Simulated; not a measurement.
**YZn (Pm-3m) as a metal**

```
Y Zn
1.0
     3.56462    0.00000    0.00000
     0.00000    3.56462    0.00000
     0.00000    0.00000    3.56462
Y Zn
1 1
Cartesian
  0.0000 0.0000 0.0000
  1.7823 1.7823 1.7823
```

Unless marked otherwise, the numbers come from r²SCAN, all-electron LAPW, scalar-relativistic. k mesh 12×12×12, fine mesh 16×16×16, Fermi-Dirac smearing of 0.050 eV, basis error target 1 meV/atom. The cell was relaxed by PAW under this functional.

Levels and slopes are solved on a 16×16×16 mesh, and each state is taken as quadratic over its cell.

Question: What is the density of states at the Fermi level, and which bare Sommerfeld coefficient follows?

Answer: N(E_F) = 0.975 states/eV/atom (both spins), so γ = (π²/3) k_B² N(E_F) = 2.3 mJ/(mol-atom K²) without electron-phonon or spin-fluctuation enhancement.

Question: What Drude plasma energy and σ/τ do the band velocities give?

Answer: (ħω_p,α)² = (e²/ε₀VN_k) Σ_nkσ (∂E/∂k_α)² δ(E − E_F) gives ħω_p = (4.35, 4.35, 4.35) eV along x, y, z, and σ/τ = ε₀ω_p² = 3.86×10²⁰ Ω⁻¹m⁻¹s⁻¹ along x. Weighted by the density of states, the mean Fermi speed is 0.364×10⁶ m/s; the surface has an area of 12.8 Å⁻² for each spin direction.

Question: Which bands cross the Fermi level, and what do they carry?

Answer: 

| band | filled part | N (states/eV/cell) | speed (10⁶ m/s) | 5th to 95th percentile | area (Å⁻²) | filling |
| --- | --- | --- | --- | --- | --- | --- |
| 1 | 0.98 | 0.652 | 0.201 | 0.07 to 0.39 | 2.37 | nearly full |
| 2 | 0.52 | 1.29 | 0.441 | 0.11 to 0.65 | 10.2 | partly filled |
| 3 | 0.00 | 0.0118 | 0.922 | 0.81 to 1.02 | 0.196 | nearly empty |

Question: Map the plane k₃ = 0 of the mesh: how many bands lie under the Fermi level at each point, counted from the least on the plane?

Answer: k₁ runs to the right and k₂ upwards, each from −½ to ½ with 0 in the middle (the axes needn't be at right angles):
```
2221111111111122
2222111111111222
1122211111112221
1112211111112211
1111121111121111
1111110111011111
1111111000111111
1111111000111111
1111111000111111
1111110111011111
1111121111121111
1112211111112211
1122211111112221
2222111111111222
2221111111111122
2221111111111122
```

Question: On PAW files the program sums the optical response inside the mesh cells, interband lines and its own Drude term. Where does ε₁ rise through zero (a sharp plasmon if ε₂ is small there), and how much light is reflected?

Answer: 

```json
{
  "Fine mesh": "16, 16, 16",
  "Window top": "30 eV",
  "Line width": "0.15 eV",
  "Drude damping": "0.1 eV",
  "ε₁ rises through zero at x": "0.95, 3.12, 12.76, 27.33 eV",
  "ε₂ there x": "13.18, 13.12, 0.3, 1.25",
  "Plasma energy (x, y, z)": "4.445, 4.445, 4.445 eV",
  "Reflectivity at 1 eV, x-polarised": "0.444",
  "Reflectivity at 2 eV, x-polarised": "0.496",
  "Reflectivity at 3 eV, x-polarised": "0.4741"
}
```

The plasma energy here is the program's own sum at the run's smearing; it differs from the value above by up to 2 %, through mesh and smearing.

Question: What does PAW give for the same cell?

Answer: N(E_F) = 0.977 states/eV/atom and ħω_p,x = 4.35 eV.

Limits of these numbers: filled d bands lie too high at this level, so their transitions start too early; these sums move with the mesh, by several per cent and more for small sheets; frozen-core PAW files fitted under PBE, their cores solved anew for the functional of the run.

Time and hardware: of two timed runs behind this (r2SCAN band structure; inputs of 2 atoms), the shorter took 3.7 min of wall time and the longer 4 min, on one thread of Arm Neoverse V1. Launch command: `dft run input.yaml --threads 1 --pin off --max-ram 3072MiB --backend cpu --events-out ev --progress --plain --runs-dir out`. The hosts were shared with other jobs. The program was a development build.
